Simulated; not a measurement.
# ScCuO2: equation of state

The task here is to estimate one member of a computed series from the others.

Computed with an electronic-structure code (DFT PBEsol, scalar-relativistic, unless a step's input says otherwise).

**The starting structure**

The structure is trigonal, space group R-3m (No. 166). Conventional cell: a = 3.215 Å, b = 3.215 Å, c = 17.089 Å, α = 90.00°, β = 90.00°, γ = 120.00°. Sc (site symmetry -3m) has 6 O at 2.13 Å in its first shell of neighbours. Cu (site symmetry -3m) has 2 O at 1.80 Å in its first shell of neighbours. Around O (site symmetry 3m) lie 1 Cu at 1.80 Å and 3 Sc at 2.13 Å.

Structure file:

```
CELL_PARAMETERS angstrom
1.60775 0.92823 5.69633
-1.60775 0.92823 5.69633
0.00000 -1.85647 5.69633
ATOMIC_POSITIONS crystal
Sc 0.50000 0.50000 0.50000
Cu 0.00000 0.00000 0.00000
O 0.10520 0.10520 0.10520
O 0.89480 0.89480 0.89480
```

Atoms are numbered in the order of the input: Sc1, Cu2, O3, O4.

Set-up of the first run:

Contents of input.yaml:

```yaml
crystal:
  lattice:
    - [1.5749285725, 0.9092854353, 5.5800457387]
    - [-1.5749285725, 0.9092854353, 5.5800457387]
    - [0.0, -1.8185708705, 5.5800457387]
  atoms:
    - { symbol: Sc, position: [0.5, 0.5, 0.5] }
    - { symbol: Cu, position: [0.0, 0.0, 0.0] }
    - { symbol: O, position: [0.1052, 0.1052, 0.1052] }
    - { symbol: O, position: [0.8948, 0.8948, 0.8948] }
kpoints:
  mp_grid: { grid: [12, 12, 12] }
  band_path:
    path:
      - [0.0, 0.0, 0.0]
      - [0.5, 0.5, 0.5]
      - [0.8156308704, 0.1843691296, 0.5]
      - [0.5, -0.1843691296, 0.1843691296]
      - [0.5, 0.0, 0.0]
      - [0.0, 0.0, 0.0]
      - [0.3421845648, -0.3421845648, 0.0]
      - [0.6578154352, 0.0, 0.3421845648]
      - [0.5, 0.0, 0.5]
    npoints: 5
scf:
  occupations: { method: fermi_dirac, width: 0.05 }
hamiltonian:
  xc: pbesol
  pseudopotentials: { kind: all_electron, lapw: { basis_error: 0.001 } }
output:
  forces: true
  stress: true
  eigenvalues: true
```

Run with:

```
dft run input.yaml --threads 1 --pin off --max-ram 4096MiB --backend cpu --events-out ev --progress --plain --runs-dir out
```

Steps of the session up to this table: Volume × 0.94, LAPW; Volume × 0.94, PAW; Volume × 0.94, crystal datasets; Volume × 0.98, LAPW; Volume × 0.98, PAW; Volume × 0.98, crystal datasets; Volume × 1.01, LAPW; Volume × 1.01, PAW; Volume × 1.01, crystal datasets; Volume × 1.04, LAPW; Volume × 1.04, PAW; Volume × 1.04, crystal datasets.

One of the session's tables, all rows but one given; the rest of the session is left out.

```
          method  volume (Å³/atom)  largest force (eV/Å)
            LAPW            11.986                 0.878
            LAPW            12.496                 0.817
            LAPW            12.879                     ?
            LAPW            13.262                 0.750
             PAW            11.986                 0.869
             PAW            12.496                 0.811
             PAW            12.879                 0.776
             PAW            13.262                 0.748
crystal datasets            11.986                 0.878
crystal datasets            12.496                 0.818
crystal datasets            12.879                 0.781
crystal datasets            13.262                 0.750
```

**Question.** Estimate the row for LAPW, 12.879.

**Answer.** largest force (eV/Å): 0.780. In the column «largest force (eV/Å)» it lies between PAW, 12.879 (0.776) and crystal datasets, 12.879 (0.781).

Limits of these values: Warnings in the runs' records: crystal datasets made.

Cost: 12 timed runs behind this (inputs of 4 atoms) took 27 s to 7.1 min of wall time each (median 3.9 min), on one thread of Intel Xeon at 2.5 GHz (Skylake/Cascade Lake). The hosts were shared with other jobs. The program was a development build.
